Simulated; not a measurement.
# TiAu (Pm-3m): convergence with ecutfock ratio

Aim: find how far ecutfock ratio must go before the results for TiAu settle, at HSE06. This setting moves, with any that are tied to it; all else stays.

All numbers are computed with an electronic-structure code; they aren't measurements. Logs are shortened: lines on timing, memory, paths and dates and some standing lists are left out, and cuts for length are marked.

**1. The structure**

Symmetry: Pm-3m, No. 221, cubic system. The conventional cell has a = 3.254 Å, b = 3.254 Å, c = 3.254 Å, α = 90.00°, β = 90.00°, γ = 90.00°. Around Au (site symmetry m-3m) lie 8 Ti at 2.82 Å. Ti (site symmetry m-3m) is surrounded by 8 Au at 2.82 Å.

Measurements of this composition are mostly on another form, of space group No. 51.

**2. With ecutfock ratio 1**

The input, input.yaml:

```yaml
crystal:
  lattice:
    - [3.254, 0.0, 0.0]
    - [0.0, 3.254, 0.0]
    - [0.0, 0.0, 3.254]
  atoms:
    - { symbol: Au, position: [0.0, 0.0, 0.0] }
    - { symbol: Ti, position: [0.5, 0.5, 0.5] }
hamiltonian:
  xc: hse06
  pseudopotentials: { kind: nc }
kpoints:
  mp_grid: { grid: [4, 4, 4] }
scf:
  occupations: { method: methfessel_paxton, width: 0.1 }
  exx: { ecutfock_ratio: 1 }
output:
  forces: true
  stress: true
  eigenvalues: true
```

Potentials or basis: NC.

The run is started by

```console
$ dft run input.yaml --threads 2 --pin off --max-ram 5632MiB --backend cpu --events-out ev --progress --plain --runs-dir out
```

Log:

```text
Warning: output.stress: scf.convergence.dr2_threshold = 1e-7 eV (the SCF's general default) is looser than the 2e-10 eV advised for a printed stress (1e-10 eV for each atom of the cell: 2). What an SCF threshold leaves in a stress goes as its square root, and in the free energy as the threshold itself, and one threshold admits the most on a small cell: of the crystals measured, under no hybrid functional and no lock of the moments, on runs that ended without the residual-converged pass, on stresses that held no estimate of that error, the worst erred by over 100 MPa in a component at 1e-7 eV an atom and by under 5 at 1e-10. Set scf.convergence.dr2_threshold to 2e-10 eV or tighter. The threshold is an SCF's pass mark: one that does not reach it within its budget of iterations ends unconverged, or closes short of it on a stop that the run arms, and scf.convergence.dr2_threshold's page says what that costs each kind of run
Warning: output.stress: scf.exx.energy_threshold = 1e-6 eV is looser than the 2e-8 eV advised for a stress under a hybrid functional (1e-8 eV for each atom of the cell: 2). Every SCF of the exchange loop can meet its threshold on dr2 while the loop round them stops early: no threshold on dr2 bounds what that leaves in the stress. Set scf.exx.energy_threshold to 2e-8 eV or tighter. The threshold is the loop's pass mark: a loop that does not reach it within its budget of cycles ends unconverged, and scf.exx.energy_threshold's page has the law
settings of this run that can trade accuracy for cost: scf.exx.ecutfock_ratio: 1 (norm-conserving) | under the files' recommended ratio and basis.ecutrho_ratio (paw). Do not mix this run's numbers with those of runs without the same settings; the input reference describes each key
Warning: RAYON_NUM_THREADS=2 ignored (pool sized by the plan → 2); use --threads N
Engine: dft, aarch64-unknown-linux-gnu
Pseudopotentials: kind: nc
Pseudopotential: Au, nc, valence charge 19, recommended cutoff 1034.032677 eV (normal), Au.nc.paw
Pseudopotential: Ti, nc, valence charge 12, recommended cutoff 1155 eV (normal), Ti.nc.paw
Functional definition: HSE06
  parameter a = 0.25
  parameter omega = 0.11/bohr
  exchange = pbe_x - a*pbe_x_sr(omega) + a*exact_x_sr(omega)
  correlation = pbe_c
Crystal: 2 atoms, lattice volume = 34.455 Å³
Basis set: ecut = 1155 eV, 3071 PW (Γ), exchange–correlation on 80×80×80 points (8 copies of the dense FFT grid, shifted against one another)
Bands: 20, of which v1, the nominal top of the filled ones, is band 16 counted from 1 (15 counted from 0)
Symmetry: 48 space group operations
[... 72 lines left out ...]
Step filling:    the computed levels leave a gap of 0.1202 eV = 1.2 smearing widths at the electron count; against every level under it full and every level over it empty, smearing changes F+E_penalty+E_count by +1.800 meV and its σ→0 estimate by +1.830 meV
--- Per-component energies (eV) ---
  E_band       = -465.238221
  E_kinetic    = 1781.719922
  E_local      = -3672.309327  (includes V_loc(G=0)·N_el)
  E_nonlocal   = 80.783869
  E_hartree    = 1085.957930
  E_xc         = -739.067156
  E_vxc        = -604.145065  (∫ρ·V_xc dr)
  E_exx        = -111.601699  (= α·E_x^exact, valence–valence)
  E_ewald      = -3979.413339
  E_smearing   = -0.000117  (= −TS)
  E_closure    = 0.000000  (closes the sum)
  Σ components = -5553.929918   (vs F -5553.929918, Δ=0.00e0)
--- Forces (eV/Å), atoms counted from 1 ---
  atom   1  Au    -0.00000000     0.00000000     0.00000000
  atom   2  Ti     0.00000000    -0.00000000    -0.00000000
  max |Σ_I F_I| component: 8.22e-29 eV/Å
--- Stress (GPa, compression-positive) ---
       -1.854813      -0.000000       0.000000
        0.000000      -1.854813       0.000000
        0.000000       0.000000      -1.854813
  P = ⅓ Tr σ = -1.8548 GPa (-18.548 kbar)
--- Band table (eV; the first three rows and the last of 10) ---
  k-point 0: bands = ["-92.6581", "-44.9779", "-43.0671", "-43.0671", "-43.0671", "-19.5739", "-19.5739", "-19.5739", "7.5477", "9.9941", "9.9941", "12.1322", "12.1322", "12.1322", "18.0379", "18.0379", "19.9511", "19.9511", "19.9511", "24.6725"]
  k-point 1: bands = ["-92.6579", "-44.9755", "-43.0786", "-43.0658", "-43.0658", "-19.6553", "-19.5708", "-19.5708", "8.6636", "10.2832", "10.6834", "11.9047", "11.9047", "12.2900", "17.4791", "17.6678", "18.7263", "18.7263", "19.6641", "21.4882"]
  k-point 2: bands = ["-92.6576", "-44.9731", "-43.0886", "-43.0645", "-43.0645", "-19.7335", "-19.5689", "-19.5689", "9.9031", "10.6106", "11.6890", "11.6890", "12.4572", "12.9146", "14.3905", "16.9075", "17.9432", "17.9432", "19.3701", "20.8406"]
  k-point 9: bands = ["-92.6566", "-44.9424", "-43.0941", "-43.0941", "-43.0941", "-19.6858", "-19.6858", "-19.6858", "10.6107", "10.6107", "10.6107", "13.1242", "13.1242", "15.0735", "15.0735", "15.0735", "20.4171", "20.4976", "20.4976", "25.7576"]
settings of this run that can trade accuracy for cost: scf.exx.ecutfock_ratio: 1 (norm-conserving) | under the files' recommended ratio and basis.ecutrho_ratio (paw). Do not mix this run's numbers with those of runs without the same settings; the input reference describes each key
```

It took 36 s on 2 threads of Arm Neoverse V1, shared host; peak memory 1.1 GiB.

What came out:

- Free energy: -5553.9299 eV
- Pressure: -1.9 GPa
- Band gap on the k mesh: none (metal or under the smearing width)

**3. With ecutfock ratio 2**

input.yaml, as its differences from that of step 2:

```diff
@@ -15,3 +15,3 @@
   occupations: { method: methfessel_paxton, width: 0.1 }
-  exx: { ecutfock_ratio: 1 }
+  exx: { ecutfock_ratio: 2 }
 output:
```

Potentials or basis: NC.

The run is started by

```console
$ dft run input.yaml --threads 2 --pin off --max-ram 5632MiB --backend cpu --events-out ev --progress --plain --runs-dir out
```

It took 35 s on 2 threads of Arm Neoverse V1, shared host; peak memory 1.1 GiB.

Results:

```yaml
Free_energy: -5553.9299 eV
Pressure: -1.9 GPa
Band_gap_on_the_k_mesh: none (metal or under the smearing width)
```

**4. With ecutfock ratio 3**

input.yaml, as its differences from that of step 3:

```diff
@@ -15,3 +15,3 @@
   occupations: { method: methfessel_paxton, width: 0.1 }
-  exx: { ecutfock_ratio: 2 }
+  exx: { ecutfock_ratio: 3 }
 output:
```

The run is started by

```console
$ dft run input.yaml --threads 2 --pin off --max-ram 5632MiB --backend cpu --events-out ev --progress --plain --runs-dir out
```

Wall time 40 s (2 threads of Arm Neoverse V1, shared host); peak memory 1.2 GiB.

The run converged. Its results:

- Free energy: -5553.9299 eV
- Pressure: -1.9 GPa
- Band gap on the k mesh: none (metal or under the smearing width)

**5. With ecutfock ratio 4**

input.yaml, as its differences from that of step 4:

```diff
@@ -15,3 +15,3 @@
   occupations: { method: methfessel_paxton, width: 0.1 }
-  exx: { ecutfock_ratio: 3 }
+  exx: { ecutfock_ratio: 4 }
 output:
```

The run is started by

```console
$ dft run input.yaml --threads 2 --pin off --max-ram 5632MiB --backend cpu --events-out ev --progress --plain --runs-dir out
```

It took 41 s on 2 threads of Arm Neoverse V1, shared host; peak memory 1.2 GiB.

The run converged. Its results:

| Property | Result |
| --- | --- |
| Free energy | -5553.9299 eV |
| Pressure | -1.9 GPa |
| Band gap on the k mesh | none (metal or under the smearing width) |

**6. Result**

```csv
ecutfock ratio,"energy less the tightest run, at zero smearing (meV/atom)",SCF cycles,CPU time (s),peak memory (GiB)
1,-0.02,32,69,1.1
2,0.00,32,68,1.1
3,0.00,32,78,1.2
4,0.00,32,79,1.2
```

Against the tightest run, the energy stays within 1 meV/atom from 1 on. The tightest run that finished is the yardstick and may itself not be fully converged.

Caveats: all runs use coarse meshes; the potentials were made for another functional, which shifts forces and pressure; the thresholds are loose for stress.
